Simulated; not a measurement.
**Stiffness of compounds in space group Im-3m**

Level of theory: DFT, r2SCAN, all-electron LAPW, scalar-relativistic.

All compounds have space group Im-3m with 1 atom in the primitive cell. V0, B0 and B0′ come from third-order Birch–Murnaghan fits to pressures at five volumes, with shape and internal coordinates held; prototypes and MP cells needn't be known phases. No run is spin-polarised.

No spin–orbit coupling, which matters for the heavy atoms here.

Sr: Sr 2a (0.000 0.000 0.000); MP-relaxed cell mp-95; 10×10×10 mesh, smearing 0.05 eV; no spin
Sn: Sn 2a (0.000 0.000 0.000); MP-relaxed cell mp-7162; 14×14×14 mesh, smearing 0.08 eV; no spin
Zr: Zr 2a (0.000 0.000 0.000); MP-relaxed cell mp-41; 13×13×13 mesh, smearing 0.05 eV; no spin
Al: Al 2a (0.000 0.000 0.000); MP-relaxed cell mp-998860; 18×18×18 mesh, smearing 0.08 eV; no spin
W: W 2a (0.000 0.000 0.000); MP-relaxed cell mp-91; 16×16×16 mesh, smearing 0.03 eV; no spin
Cs: Cs 2a (0.000 0.000 0.000); MP-relaxed cell mp-1; 9×9×9 mesh, smearing 0.03 eV; no spin

Problem. Order the compounds by bulk modulus, lowest first.
A. Cs
B. Al
C. W
D. Sn
E. Sr
F. Zr

Solution. A (2 GPa), E (11 GPa), D (52 GPa), B (82 GPa), F (87 GPa), C (310 GPa).

Cost: 30 timed runs behind this needed 2.6 to 17 s of wall time each (median 8.6 s), on one thread of Arm Neoverse V1 (where recorded). Some hosts were shared, and the program was a development build.
